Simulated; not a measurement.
## Na$_{2}$S: energy along a strain

Na$_{2}$S, Fm-3m, a = 6.526 Å (as given, not relaxed at this level: 0.6 GPa). The program: PBE, PAW, 420 eV, Γ-centred 6×6×6 mesh on 3 atoms, Gaussian smearing 0.05 eV; no spin polarisation. Cell vectors (Å): 0.000 3.263 3.263; 3.263 0.000 3.263; 3.263 3.263 0.000. The cell is strained by x per cent times the pattern (1 1 0 0 0 0) in the order xx yy zz yz xz xy (engineering shears), with fractional coordinates held. y is the free energy over the start, V0 = 23.161 Å³/atom. Points with a strain past 8.5 % were computed too (3) and aren't used here.

| x (%) | y (meV/atom) |
| --- | --- |
| -7.50 | 82.12 |
| -5.00 | 37.59 |
| -2.50 | 11.06 |
| 0.00 | 0.00 |
| 2.50 | 2.21 |
| 5.00 | 15.80 |
| 7.50 | ? |

Task: Fit y = c1 x + c2 x² + c3 x³ to the other rows, get the stiffness along the pattern, and predict the missing energy.

Result: Least squares on the rows shown. y = −1.5955 x + 1.0685 x² − 0.023757 x³. The clamped-ion stiffness p·C·p = 2 × 10.69 eV × 160.2 / 23.161 Å³ = 148 GPa (second derivative at the start, which stands under stress). At x = 7.50 the fit asked for gives 38.11 meV/atom. The run gave 39.11 meV/atom, so the fit is 1.00 meV/atom too low, 1.2 % of the span of the series, against an rms of 0.06 meV/atom on the fitted rows. The row lies outside the fitted range. With a term in x⁴ added, a fit to the same known rows predicts 39.20 meV/atom, so most of the miss is curvature that the known rows already hold.

Cost: 10 of the runs behind this (PBE single point; inputs of 3 atoms) took 1.4 to 2.3 s of wall time each (median 1.7 s), on one thread of Arm Neoverse V2. Launch command: `dft run input.yaml --threads 1 --pin off --max-ram 2560MiB --backend cpu --events-out ev --progress --plain --runs-dir out`. The hosts were shared, so the times are rough. The program was a development build.
